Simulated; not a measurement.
Method: DFT r2SCAN, scalar-relativistic, plane waves, PAW. Settings: cutoff 500 eV, Γ-centred meshes no coarser than 0.19 Å⁻¹ for metals and 0.3 Å⁻¹ for insulators (2π included), Gaussian smearing.

Temperature and zero-point effects are left out. Larger cells and other orderings weren't all tried, so the list isn't exhaustive. No run is spin-polarised.

6 distinct structures were compared, and only named types are asked about.

Task: Which is lower for CaF₂, the cotunnite or the fluorite structure, and by how much?

Result: The fluorite structure, by 35 meV/atom. It takes 13.4 Å³/atom against 12.3.

Task: Which is lower for CaF₂, the CaC2 or the cotunnite structure, and by how much?

Result: The cotunnite structure, by 347 meV/atom. It takes 12.3 Å³/atom against 11.8.

Task: Which is lower for CaF₂, the fluorite or the CaC2 structure, and by how much?

Result: The fluorite structure, by 381 meV/atom. It takes 13.4 Å³/atom against 11.8.

Run times: 14 of the runs behind this (r2SCAN cell relaxation) took 3.2 s to 9.9 min of wall time each (median 23 s), on 1 to 8 threads of various Arm Neoverse and Intel Xeon processors (where recorded). Some hosts were shared, so the times are rough. The program was a development build.
